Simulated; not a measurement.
## PtTeSe: strain energy, fitted

PtTeSe, P3m1, a = 3.912 Å, c = 4.947 Å. The structure is a Materials Project entry; whether it is the stable form wasn't checked. The program: PBEsol, PAW, 420 eV, Γ-centred 12×12×8 mesh on 3 atoms, Gaussian smearing 0.10 eV; no spin polarisation. Series: strain along c alone, the other axes held, atoms relaxed; x is the strain in per cent. y is the free energy over the unstrained cell, V0 = 21.861 Å³/atom.

```tsv
x (%)	y (meV/atom)
-6.0	21.08
-4.0	8.61
-2.0	1.97
0.0	0.00
2.0	1.69
4.0	?
```

Q: Fit y = c2 x² + c3 x³ to the other rows, turn c2 into a modulus, and predict the missing energy.

A: Least squares on the rows shown. y = 0.45283 x² − 0.022045 x³. In eV per unit strain² c2 is 4.528; this is C33 with relaxed ions (E = ½ C33 V0 ε²): 2 × 4.528 × 160.2 / (21.861) = 66 GPa. At x = 4.0 the fit asked for gives 5.83 meV/atom. The run gave 6.04 meV/atom, so the fit is 0.21 meV/atom too low, 1 % of the span of the series, against an rms of 0.04 meV/atom on the fitted rows. The row lies outside the fitted range. With a term in x⁴ added, a fit to the same known rows predicts 6.28 meV/atom, which misses by about as much or more on the other side: the known rows don't fix the higher terms.

Spin–orbit coupling is left out, which can shift energies with elements as heavy as these.

Wall times with 3 atoms in the input, where recorded: PBEsol single point, 21 s; PBEsol relaxation (5 runs), 65 to 88 s each. They ran on one thread (processor not recorded). Launch command of the longest: `dft run input.yaml --threads 1 --pin off --max-ram 1331MiB --backend cpu --events-out ev --progress --plain --runs-dir out`. This isn't a like-for-like benchmark. The program was a development build.
